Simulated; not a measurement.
What does this script print? It uses the Python package of the program (0.2.0).

`run_convert.py`:
```python
import dft as az


def main() -> None:
    mn2sb = (
        az.Lattice.from_parameters(4.078, 4.078, 6.557, alpha=90.0, beta=90.0, gamma=90.0)
        .atom("Mn", (0.0, 0.0, 0.0))
        .atom("Mn", (0.5, 0.5, 0.0))
        .atom("Mn", (0.5, 0.0, 0.2897))
        .atom("Mn", (0.0, 0.5, 0.7103))
        .atom("Sb", (0.5, 0.0, 0.7207))
        .atom("Sb", (0.0, 0.5, 0.2793))
        .moments(Mn=5.2)
    )

    calc = (
        mn2sb.calculation()
        .functional("pbesol")
        .basis(420, density_ratio=4)
        .kpoints(3, 3, 2)
        .occupations("Gaussian", width=100 * az.meV)
        .spin(az.SpinTreatment.COLLINEAR)
        .scf(tolerance=1e-07)
        .relax(cell=True, pressure=2)
    )
    text = calc.to_yaml()
    print(text)
    print("sections:", sorted(calc.input().to_dict()))


if __name__ == "__main__":
    main()
```

```console
$ python run_convert.py
crystal:
  lattice:
    a: 4.078
    b: 4.078
    c: 6.557
    alpha: 90.0
    beta: 90.0
    gamma: 90.0
  atoms:
    - { symbol: Mn, position: [0.0, 0.0, 0.0] }
    - { symbol: Mn, position: [0.5, 0.5, 0.0] }
    - { symbol: Mn, position: [0.5, 0.0, 0.2897] }
    - { symbol: Mn, position: [0.0, 0.5, 0.7103] }
    - { symbol: Sb, position: [0.5, 0.0, 0.7207] }
    - { symbol: Sb, position: [0.0, 0.5, 0.2793] }
basis:
  ecutwfc: 420.0
  ecutrho_ratio: 4
kpoints:
  mp_grid:
    grid: [3, 3, 2]
hamiltonian:
  xc: pbesol
magnetization:
  spin_polarized: true
  per_species:
    Mn: 5.2
scf:
  convergence:
    dr2_threshold: 1.0e-07
  occupations:
    method: gaussian
    width: 0.1
relax:
  cell:
    p_target: 2.0

sections: ['basis', 'crystal', 'hamiltonian', 'kpoints', 'magnetization', 'relax', 'scf']
```

The input is only written out: it wasn't run, and its settings aren't tested.

Cost: the run behind this (6 atoms in its input) took 0.4 s (wall time) on one thread of Arm Neoverse V1. The host was shared with other jobs. The program was a development build.
